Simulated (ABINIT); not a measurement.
# CdTe (F-43m) in ABINIT: equation of state with r2SCAN

Aim: the equation of state of CdTe with r2SCAN.

All numbers are computed with ABINIT 10.8.3 (patched build); they aren't measurements. Logs are shortened: lines on timing, memory, paths and dates and some standing lists are left out, and cuts for length are marked. The log counts tension as positive stress, the text compression.

## (1) Starting point

Symmetry: F-43m, No. 216, cubic system. The conventional cell has a = 6.410 Å, b = 6.410 Å, c = 6.410 Å, α = 90.00°, β = 90.00°, γ = 90.00°. Around Te (site symmetry -43m) lie 4 Cd at 2.78 Å. Around Cd (site symmetry -43m) lie 4 Te at 2.78 Å.

## (2) Equation of state, r2SCAN

Contents of run.abi:

```
# Datasets: one volume each
ndtset 7
getwfk -1
scalecart1 3*0.9795861087
scalecart2 3*0.9864848297
scalecart3 3*0.9932883884
scalecart4 3*1.0000000000
scalecart5 3*1.0066227096
scalecart6 3*1.0131594038
scalecart7 3*1.0196128224

# Pseudopotentials
pp_dirpath "./"
pseudos "Te.GGA_PBE-JTH.xml, Cd.GGA_PBE-JTH.xml"

# Structure
acell 3*1.0 Angstrom
rprim
     0.0000000000     3.2050000000     3.2050000000
     3.2050000000     0.0000000000     3.2050000000
     3.2050000000     3.2050000000     0.0000000000
ntypat 2
znucl 52 48
natom 2
typat 1 2
xred
     0.7500000000     0.7500000000     0.7500000000
     0.0000000000     0.0000000000     0.0000000000

# Plane-wave basis
ecut 26.0
pawecutdg 48.0

# k points
kptopt 1
ngkpt 7 7 7
nshiftk 1
shiftk 0.0 0.0 0.0

# Exchange and correlation
ixc -497498
usekden 1
pawxcdev 0

# Bands and occupations
nband 13
occopt 3
tsmear 0.05 eV

# SCF cycle
nstep 100
tolvrs 1.0e-7

# Output
iomode 3
prtwf 1
prtden 0
prteig 0
prtebands 0
```

Potentials or basis: JTH PAW PBE v2.0.

Run with:

```console
$ abinit run.abi > log 2>&1
```

run.abo:

```text
.Version 10.8.3 of ABINIT
 DATASET    1 : space group F-4 3 m (#216); Bravais cF (face-center cubic)
================================================================================
 Values of the parameters that define the memory need for DATASET  1.
     intxc =       0    ionmov =       0      iscf =      17    lmnmax =      18
     lnmax =       6     mgfft =      40  mpssoang =       3    mqgrid =    3001
     natom =       2  nloc_mem =       2    nspden =       1   nspinor =       1
    nsppol =       1      nsym =      24    n1xccc =       1    ntypat =       2
    occopt =       3   xclevel =       2
       mpw =        2677          nfft =       64000          nkpt =          20
 PAW method is used; the additional fine FFT grid is defined by:
   mgfftf=        54    nfftf =    157464
================================================================================
================================================================================
[... 71 lines left out ...]
 DATASET    7 : space group F-4 3 m (#216); Bravais cF (face-center cubic)
================================================================================
 Values of the parameters that define the memory need for DATASET  7.
     intxc =       0    ionmov =       0      iscf =      17    lmnmax =      18
     lnmax =       6     mgfft =      45  mpssoang =       3    mqgrid =    3001
     natom =       2  nloc_mem =       2    nspden =       1   nspinor =       1
    nsppol =       1      nsym =      24    n1xccc =       1    ntypat =       2
    occopt =       3   xclevel =       2
       mpw =        3002          nfft =       91125          nkpt =          20
 PAW method is used; the additional fine FFT grid is defined by:
   mgfftf=        60    nfftf =    216000
================================================================================
================================================================================

--------------------------------------------------------------------------------
------------- Echo of variables that govern the present computation ------------
--------------------------------------------------------------------------------
 -outvars: echo values of preprocessed input variables --------
            acell      1.8897261259E+00  1.8897261259E+00  1.8897261259E+00 Bohr
              amu      1.27600000E+02  1.12411000E+02
             ecut      2.60000000E+01 Hartree
           getwfk          -1
              ixc     -497498
           jdtset        1    2    3    4    5    6    7
         kptrlatt        7    0    0      0    7    0      0    0    7
          kptrlen1     5.87330504E+01
          kptrlen2     5.91466770E+01
          kptrlen3     5.95545980E+01
          kptrlen4     5.99570062E+01
          kptrlen5     6.03540840E+01
          kptrlen6     6.07460046E+01
          kptrlen7     6.11329323E+01
            natom           2
            nband          13
           ndtset           7
            ngfft1         40      40      40
            ngfft2         40      40      40
            ngfft3         40      40      40
            ngfft4         40      40      40
            ngfft5         40      40      40
            ngfft6         40      40      40
            ngfft7         45      45      45
          ngfftdg1         54      54      54
          ngfftdg2         54      54      54
          ngfftdg3         54      54      54
          ngfftdg4         54      54      54
          ngfftdg5         54      54      54
          ngfftdg6         60      60      60
          ngfftdg7         60      60      60
             nkpt          20
            nstep         100
             nsym          24
           ntypat           2
           occopt           3
        pawecutdg      4.80000000E+01 Hartree
         pawxcdev           0
           prtden           0
        prtebands           0
           prteig           0
          prtkden           1
            rprim1     0.0000000000E+00  3.1395734784E+00  3.1395734784E+00
                       3.1395734784E+00  0.0000000000E+00  3.1395734784E+00
                       3.1395734784E+00  3.1395734784E+00  0.0000000000E+00
            rprim2     0.0000000000E+00  3.1616838792E+00  3.1616838792E+00
                       3.1616838792E+00  0.0000000000E+00  3.1616838792E+00
[... 34 lines left out ...]
           xangst7     4.9017886437E+00  4.9017886437E+00  4.9017886437E+00
                       0.0000000000E+00  0.0000000000E+00  0.0000000000E+00
            xcart1     8.8994010395E+00  8.8994010395E+00  8.8994010395E+00
                       0.0000000000E+00  0.0000000000E+00  0.0000000000E+00
            xcart2     8.9620749425E+00  8.9620749425E+00  8.9620749425E+00
                       0.0000000000E+00  0.0000000000E+00  0.0000000000E+00
            xcart3     9.0238843096E+00  9.0238843096E+00  9.0238843096E+00
                       0.0000000000E+00  0.0000000000E+00  0.0000000000E+00
            xcart4     9.0848583503E+00  9.0848583503E+00  9.0848583503E+00
                       0.0000000000E+00  0.0000000000E+00  0.0000000000E+00
            xcart5     9.1450247289E+00  9.1450247289E+00  9.1450247289E+00
                       0.0000000000E+00  0.0000000000E+00  0.0000000000E+00
            xcart6     9.2044096698E+00  9.2044096698E+00  9.2044096698E+00
                       0.0000000000E+00  0.0000000000E+00  0.0000000000E+00
            xcart7     9.2630380637E+00  9.2630380637E+00  9.2630380637E+00
                       0.0000000000E+00  0.0000000000E+00  0.0000000000E+00
             xred      7.5000000000E-01  7.5000000000E-01  7.5000000000E-01
                       0.0000000000E+00  0.0000000000E+00  0.0000000000E+00
            znucl       52.00000   48.00000

================================================================================

 chkinp: Checking input parameters for consistency, jdtset=   1.

 chkinp: Checking input parameters for consistency, jdtset=   2.
[... 36 lines left out ...]
 getcut: wavevector=  0.0000  0.0000  0.0000  ngfft=  54  54  54
         ecut(hartree)=     48.000   => boxcut(ratio)=   2.06430

--- Pseudopotential description ------------------------------------------------
- pspini: atom type   1  psp file is ./Te.GGA_PBE-JTH.xml
 Pseudopotential format is: paw10
 basis_size (lnmax)=  4 (lmn_size=  8), orbitals=   0   0   1   1
 Spheres core radius: rc_sph= 2.31107438
 Shapefunction is SIN type: shapef(r)=[sin(pi*r/rshp)/(pi*r/rshp)]**2
 Radius for shape functions =  2.10488624
 Compensation charge density is not taken into account in XC energy/potential

- pspini: atom type   2  psp file is ./Cd.GGA_PBE-JTH.xml
 Pseudopotential format is: paw10
 basis_size (lnmax)=  6 (lmn_size= 18), orbitals=   0   0   1   1   2   2
 Spheres core radius: rc_sph= 2.50233826
 Shapefunction is BESSEL type: shapef(r,l)=aa(1,l)*jl(q(1,l)*r)+aa(2,l)*jl(q(2,l)*r)
 Radius for shape functions =  2.31074885
 Compensation charge density is not taken into account in XC energy/potential

   2.44797133E+03                                ecore*ucvol(ha*bohr**3)
--------------------------------------------------------------------------------

================================================================================

--- !BeginCycle
iteration_state: {dtset: 1, }
solver: {iscf: 17, nstep: 100, nline: 4, wfoptalg: 10, }
tolerances: {tolvrs: 1.00E-07, }
...
[... 937 lines left out ...]
 getcut: wavevector=  0.0000  0.0000  0.0000  ngfft=  60  60  60
         ecut(hartree)=     48.000   => boxcut(ratio)=   2.21690

 getcut : COMMENT -
  Note that boxcut > 2.2 ; recall that boxcut=Gcut(box)/Gcut(sphere) = 2
  is sufficient for exact treatment of convolution.
  Such a large boxcut is a waste : you could raise ecut
  e.g. ecut=   58.975672 Hartrees makes boxcut=2

--------------------------------------------------------------------------------

-inwffil : will read wavefunctions from disk file runo_DS5_WFK.nc

================================================================================
[... 186 lines left out ...]
 getcut: wavevector=  0.0000  0.0000  0.0000  ngfft=  60  60  60
         ecut(hartree)=     48.000   => boxcut(ratio)=   2.20287

 getcut : COMMENT -
  Note that boxcut > 2.2 ; recall that boxcut=Gcut(box)/Gcut(sphere) = 2
  is sufficient for exact treatment of convolution.
  Such a large boxcut is a waste : you could raise ecut
  e.g. ecut=   58.231488 Hartrees makes boxcut=2

--------------------------------------------------------------------------------

-inwffil : will read wavefunctions from disk file runo_DS6_WFK.nc

================================================================================
[... 155 lines left out ...]
-Cartesian components of stress tensor (GPa)         [Pressure=  2.9835E-01 GPa]
- sigma(1 1)= -2.98348150E-01  sigma(3 2)=  0.00000000E+00
- sigma(2 2)= -2.98348150E-01  sigma(3 1)=  0.00000000E+00
- sigma(3 3)= -2.98348150E-01  sigma(2 1)=  0.00000000E+00

== END DATASET(S) ==============================================================
================================================================================

 -outvars: echo values of variables after computation  --------
            acell      1.8897261259E+00  1.8897261259E+00  1.8897261259E+00 Bohr
           etotal1    -1.4512699513E+01
           etotal2    -1.4514674650E+01
           etotal3    -1.4516233278E+01
           etotal4    -1.4517416777E+01
           etotal5    -1.4518263300E+01
           etotal6    -1.4518825821E+01
           etotal7    -1.4519098695E+01
            fcart1    -9.0769430815E-29 -9.0769430815E-29  2.7230829244E-28
                       9.0769430815E-29  9.0769430815E-29 -2.7230829244E-28
            fcart2     3.9089677148E-47 -1.4083540435E-30 -3.9089677148E-47
                      -3.9089677148E-47  1.4083540435E-30  3.9089677148E-47
            fcart3    -8.9517278727E-29 -4.4758639364E-29  1.7903455745E-28
                       8.9517278727E-29  4.4758639364E-29 -1.7903455745E-28
            fcart4    -2.2229118380E-29  1.4988248796E-46  2.2229118380E-29
                       2.2229118380E-29 -1.4988248796E-46 -2.2229118380E-29
            fcart5    -2.7603587432E-30 -2.7603587432E-30  8.2810762295E-30
                       2.7603587432E-30  2.7603587432E-30 -8.2810762295E-30
[... 38 lines left out ...]
                       0.0000000000E+00  0.0000000000E+00  0.0000000000E+00
           xangst1     4.7093602176E+00  4.7093602176E+00  4.7093602176E+00
                       0.0000000000E+00  0.0000000000E+00  0.0000000000E+00
           xangst2     4.7425258188E+00  4.7425258188E+00  4.7425258188E+00
                       0.0000000000E+00  0.0000000000E+00  0.0000000000E+00
           xangst3     4.7752339272E+00  4.7752339272E+00  4.7752339272E+00
                       0.0000000000E+00  0.0000000000E+00  0.0000000000E+00
           xangst4     4.8075000000E+00  4.8075000000E+00  4.8075000000E+00
                       0.0000000000E+00  0.0000000000E+00  0.0000000000E+00
           xangst5     4.8393386764E+00  4.8393386764E+00  4.8393386764E+00
                       0.0000000000E+00  0.0000000000E+00  0.0000000000E+00
           xangst6     4.8707638338E+00  4.8707638338E+00  4.8707638338E+00
                       0.0000000000E+00  0.0000000000E+00  0.0000000000E+00
           xangst7     4.9017886437E+00  4.9017886437E+00  4.9017886437E+00
                       0.0000000000E+00  0.0000000000E+00  0.0000000000E+00
             xred      7.5000000000E-01  7.5000000000E-01  7.5000000000E-01
                       0.0000000000E+00  0.0000000000E+00  0.0000000000E+00
 Calculation completed.
```

It took 11 min on 1 thread of Arm Neoverse V2, shared host; peak memory 0.27 GiB.

What came out:

```
Equilibrium volume : 35.34 Å³/atom (rough: see the caveat)
Bulk modulus       : 40 GPa (rough)
```

Energy against volume, from the lowest point:
```csv
volume (Å³/atom),energy (meV/atom)
30.947,87.07
31.605,60.19
32.263,38.99
32.922,22.88
33.580,11.37
34.239,3.71
34.897,0.00
```

Caveat: pressures at fixed basis lie under the slope of the energies; the minimum lies near or beyond the end of the volumes run; the PAW data sets were made with another functional, which shifts forces and pressure a little. Spin-orbit coupling is left out, which matters for the levels of Te.
